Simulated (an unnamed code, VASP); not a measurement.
Given: the input of a run of the unnamed code on Fe.

Contents of input.yaml:

```yaml
crystal:
  lattice:
    - [-1.443, 1.443, 1.45743]
    - [1.443, -1.443, 1.45743]
    - [1.443, 1.443, -1.45743]
  atoms:
    - { symbol: Fe, position: [0.0, 0.0, 0.0], spin: 3.0 }
hamiltonian:
  xc: pbe
  pseudopotentials: { kind: paw }
magnetization:
  spin_polarized: true
kpoints:
  mp_grid: { grid: [10, 10, 10] }
scf:
  occupations: { method: fermi_dirac, width: 0.05 }
output:
  forces: true
  stress: true
  eigenvalues: true
```

Potentials or basis: unnamed-code PAW.

Launch:

```bash
$ dft run input.yaml --threads 2 --pin off --max-ram 5632MiB --backend cpu --events-out ev --progress --plain --runs-dir out
```

**Question.** Translate it to VASP 6.6.1. Potentials there: VASP PAW PBE potentials, release 64 (Fe).

**Answer.** As run (the cutoff follows the program's own potentials):

The input INCAR:

```
SYSTEM = Fe
ALGO = Normal ; EDIFF = 1E-6
ENCUT = 520 ; GGA = PE
ISIF = 2 ; ISMEAR = -1
ISPIN = 2 ; LASPH = .True.
LCHARG = .False. ; LMAXMIX = 4
LORBIT = 11 ; LREAL = .False.
LWAVE = .False. ; MAGMOM = 3
NBANDS = 14 ; NELM = 150
PREC = Accurate ; SIGMA = 0.05
```

File KPOINTS:

```
k-points
0
Gamma
  10 10 10
  0 0 0
```

File POSCAR:

```
Fe
1.0
   -1.4430000000      1.4430000000      1.4574300000
    1.4430000000     -1.4430000000      1.4574300000
    1.4430000000      1.4430000000     -1.4574300000
Fe
1
Direct
    0.0000000000      0.0000000000      0.0000000000
```

Potentials or basis: VASP PAW PBE potentials, release 64 (Fe).

Run with:

```sh
$ cat potpaw_PBE.64/Fe/POTCAR > POTCAR
$ mpirun -np 1 vasp_std > vasp.out
```

Both were run:

|  | VASP | unnamed code | unnamed code less VASP |
| --- | --- | --- | --- |
| gap on the k mesh at the Fermi level (eV) | none | none | - |
| pressure (GPa) | -12.5 | -12.5 | -0.04 |
| largest component of the traceless stress (GPa) | 0.59 | 0.74 | +0.149 |
| net moment per atom (μB) | 2.21 | 2.18 | -0.034 |
| size of the moment on the site where the two differ most (μB) | 2.23 | 2.25 | +0.021 |

Site moments also hang on the region over which each program counts them. A gap of «none» marks a metal or a gap that the smearing closes. With one functional, cell and mesh, what is left measures potentials, basis and numerics. The two sets of potentials don't hold the same shells in valence.

Cost of the runs:

- unnamed code: 1.2 s of wall time on 2 threads of an Intel Xeon 6975P-C (Granite Rapids), started by `dft run input.yaml --threads 2 --pin off --max-ram 5632MiB --backend cpu --events-out ev --progress --plain --runs-dir out`.

Each time is that of a single run on a host shared with other jobs, which can slow it. A run may also have computed things that aren't shown. The unnamed code was a development build.
